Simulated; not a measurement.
# Bands of GdZn

```
CELL_PARAMETERS angstrom
3.58385 0.00000 0.00000
0.00000 3.58385 0.00000
0.00000 0.00000 3.58385
ATOMIC_POSITIONS crystal
Gd 0.00000 0.00000 0.00000
Zn 0.50000 0.50000 0.50000
```

Atoms are numbered in the order listed.

The cell is the one relaxed in the Materials Project (mp-2497), not relaxed further here; entries there can be hypothetical.

Semilocal functionals without a Hubbard term describe localised f shells poorly; where the shell is localised, the real material differs.

The magnetic state is the one reached from the start moments; no search over orders was made, so it needn't be the ground state.

Spin–orbit coupling is left out, though it moves levels of the heavy atoms by tenths of an eV or more.

Method: DFT, r2SCAN, all-electron LAPW, scalar-relativistic.

Sampling and basis: a Γ-centred 11×11×11 k mesh, Fermi–Dirac smearing of 0.03 eV, basis error target 1 meV/atom, spin-polarised from start moments Gd1 7 μB, ending with a cell moment of 7.73 μB.

Points in fractions of the reciprocal vectors of this cell: Γ (0, 0, 0), X (0, 0.5, 0), M (0.5, 0.5, 0), R (0.5, 0.5, 0.5). The path joins them by straight lines in the order Γ–X–M–Γ–R–X–R–M; legs that retrace an earlier one aren't tabulated. Energies are in eV from the Fermi level.

Question: List the spin-down levels at Γ between -14 and 5 eV.

Answer: -7.28 (×2), -7.09 (×3), -6.94, 0.98 (×2), 1.65 (×3), 1.71 (×3), 1.83.

Question: List the spin-down levels at X between -14 and 5 eV.

Answer: -7.23, -7.11 (×2), -7.08, -7.07, -3.84, -2.82, 1.57, 1.66, 1.71, 1.75 (×2), 1.81, 1.91 (×2), 2.14 (×2).

Question: List the spin-up levels at X between -14 and 5 eV.

Answer: -7.29, -7.14, -7.13 (×2), -7.09, -5.52, -5.41, -5.39 (×2), -5.34 (×3), -4.17, -3.87, -0.15, 1.29 (×2), 4.69.

Question: What is the band gap?

Answer: none: bands cross the Fermi level, a metal.

Timing: the run behind this (2 atoms in its input) took 90 s (wall time) on one thread (processor not recorded). The program was a development build.
